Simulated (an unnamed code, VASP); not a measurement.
CuO (Tenorite) in VASP and in the unnamed code

```
Cu O
1.0
     2.34185   -1.71130    0.00000
     2.34185    1.71130    0.00000
    -0.85003    0.00000    5.05787
Cu O
2 2
Direct
  0.50000 0.00000 0.50000
  0.00000 0.50000 0.00000
  0.41840 0.58160 0.75000
  0.58160 0.41840 0.25000
```

Alike in both runs: task single point; functional PBE; k mesh 10 × 10 × 5; occupations gaussian, width 0.023 eV; no spin polarisation.

|  | VASP | unnamed code |
| --- | --- | --- |
| version | VASP 6.6.1 | unnamed code |
| potentials or method | VASP PAW PBE potentials, release 64 (Cu, O) | unnamed-code PAW |
| plane-wave cutoff (eV) | 520 | 420 |
| valence electrons in the cell | 34 | 50 |

```csv
,VASP,unnamed code,unnamed code less VASP
gap on the k mesh at the Fermi level (eV),none,none,-
pressure (GPa),6.4,5.7,-0.75
largest component of the traceless stress (GPa),1.35,1.28,-0.063
rms of the force components (eV/Å),0.089,0.107,+0.0178
```

Atom by atom the forces differ by 0.018 eV/Å (rms over components). A gap of «none» marks a metal or a gap that the smearing closes. The functional is the same, so the differences come from potentials, cutoffs and numerics. The two sets of potentials don't hold the same shells in valence.

Caveats: the run has no spin polarisation; semilocal functionals often make such compounds metallic where correlation or magnetic order opens a gap, which also shifts bond lengths; the pressure holds a Pulay correction of +0.7 GPa for the finite cutoff (unnamed code). With open d or f shells a metallic result of PBE can be an artefact of self-interaction; +U or a hybrid may open a gap.

Run times:

|  | VASP | unnamed code |
| --- | --- | --- |
| wall time | not given | 8.5 s |
| run on | 1 core | 2 threads |
| processor | Intel Xeon 6975P-C (Granite Rapids) | Intel Xeon at 2.5 GHz (Skylake/Cascade Lake) |
| launch command | `mpirun -np 1 vasp_std > vasp.out` | `dft run input.yaml --threads 2 --pin off --max-ram 5632MiB --backend cpu --events-out ev --progress --plain --runs-dir out` |

Each time is that of a single run on a host shared with other jobs, which can slow it. A run may also have computed things that aren't shown. The unnamed code was a development build.
